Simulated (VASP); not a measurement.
Ca3PbO:

```
Pb Ca O
1.0
     4.84700    0.00000    0.00000
     0.00000    4.84700    0.00000
     0.00000    0.00000    4.84700
Pb Ca O
1 3 1
Direct
  0.00000 0.00000 0.00000
  0.50000 0.50000 0.00000
  0.50000 0.00000 0.50000
  0.00000 0.50000 0.50000
  0.50000 0.50000 0.50000
```

Base run:

| Item | Value |
| --- | --- |
| Program | VASP 6.6.1 |
| Functional | r2SCAN |
| Potentials or basis | VASP PAW PBE potentials, release 64 (Pb_d, Ca_sv, O) |
| Cutoff | 520 eV |
| k mesh | 4 × 4 × 4 |
| Occupations | fermi-dirac, width 0.05 eV |
| Spin | spin-orbit coupling, no magnetisation |

Its results: pressure -0.3 GPa.

The run is repeated on the same cell with these changes: functional from r2SCAN to SCAN; further incar settings from ALGO = Normal; EDIFF = 1e-06 to ALGO = Normal; EDIFF = 1e-06; NBANDS = 65. What comes out?

Pressure -0.8 GPa.

Caveats: the PAW data sets were made with another functional, which shifts forces and pressure a little.

Wall-clock times with 5 atoms in the input: SCAN band structure with spin-orbit coupling, 28 min; r2SCAN band structure with spin-orbit coupling, 41 min. They ran on one MPI rank of Intel Xeon 6975P-C (Granite Rapids). Each time covers all that its run computed. The hosts were shared with other jobs.
